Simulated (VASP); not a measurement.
# What a plain VASP input misses: mode Grüneisen parameters at the zone centre

Plain means here: program defaults, k mesh 4x4x4. The error is the difference from a run with the tightest settings of the same material. Wanted: mode Grüneisen parameters within 0.05.

| Material | Functional | Mode Grüneisen parameters: error | Worst error over its tolerance |
|---|---|---|---|
| Si (Fd-3m) | PBEsol | 0.204 | 4.1 |
| CdSe (F-43m) | PBE | 0.237 | 4.7 |
| ZnSe (F-43m) | PBE | 0.513 | 10 |
| AlAs (F-43m) | LDA | 0.020 | 0.4 |
| GaP (F-43m) | PBEsol | 0.022 | 0.44 |
| InP (F-43m) | PBEsol | 0.157 | 3.1 |
| BeTe (F-43m) | PBE | 0.052 | 1.04 |

5 of the 7 plain inputs miss the tolerance; the largest miss is ZnSe (F-43m), at 10 times it.

## A tuned input: ZnSe (F-43m), mode Grüneisen parameters at the zone centre

PBE, mode Grueneisen parameters; PAW potentials Se, Zn (PBE set).

INCAR:
```
PREC = Accurate
ENCUT = 360
EDIFF = 1E-6
ISMEAR = 0
SIGMA = 0.02
LREAL = False
LASPH = True
ALGO = Normal
NELM = 120
LWAVE = False
LCHARG = False
GGA = PE
KPAR = 2
IBRION = 6
NFREE = 2
POTIM = 0.015
NSW = 1
ISIF = 2
```

KPOINTS:
```
Automatic mesh
0
Gamma
  4 4 4
  0 0 0
```

POSCAR.step1:
```
SeZn
 1.0000000000000000
     0.0000000000000000    2.8602176518432976    2.8602176518432976
     2.8602176518432976    0.0000000000000000    2.8602176518432976
     2.8602176518432976    2.8602176518432976    0.0000000000000000
 Se  Zn
   1   1
Direct
  0.7500000000000003  0.7500000000000000  0.7500000000000003
  0.0000000000000000  0.0000000000000000 -0.0000000000000000
```

POSCAR.step2:
```
SeZn
 1.0000000000000000
     0.0000000000000000    2.8698157695893238    2.8698157695893238
     2.8698157695893238    0.0000000000000000    2.8698157695893238
     2.8698157695893238    2.8698157695893238    0.0000000000000000
 Se  Zn
   1   1
Direct
  0.7500000000000004  0.7500000000000002  0.7499999999999997
  0.0000000000000000  0.0000000000000000 -0.0000000000000000
```

POSCAR.step3:
```
SeZn
 1.0000000000000000
     0.0000000000000000    2.8793501112894586    2.8793501112894586
     2.8793501112894586    0.0000000000000000    2.8793501112894586
     2.8793501112894586    2.8793501112894586    0.0000000000000000
 Se  Zn
   1   1
Direct
  0.7500000000000001  0.7500000000000001  0.7500000000000003
  0.0000000000000000  0.0000000000000000 -0.0000000000000000
```

Commands (each step's output is kept before the next begins):
```
cat potpaw_PBE.64/Se/POTCAR potpaw_PBE.64/Zn/POTCAR > POTCAR
cp POSCAR.step1 POSCAR
mpirun -np 2 vasp_std > vasp.out
rm WAVECAR CHG
cp POSCAR.step2 POSCAR
mpirun -np 2 vasp_std > vasp.out
rm WAVECAR CHG
cp POSCAR.step3 POSCAR
mpirun -np 2 vasp_std > vasp.out
```

Wall time of the runs with 2 atoms in the input: LDA relaxation, 11 min; PBEsol relaxation (3 runs), 6.2 to 17 min each; PBE relaxation (3 runs), 7.1 to 27 min each. They ran on 2 MPI ranks of various AMD EPYC and Intel Xeon processors. The times give a sense of scale, and aren't a controlled comparison. The hosts were shared, so the times are rough.
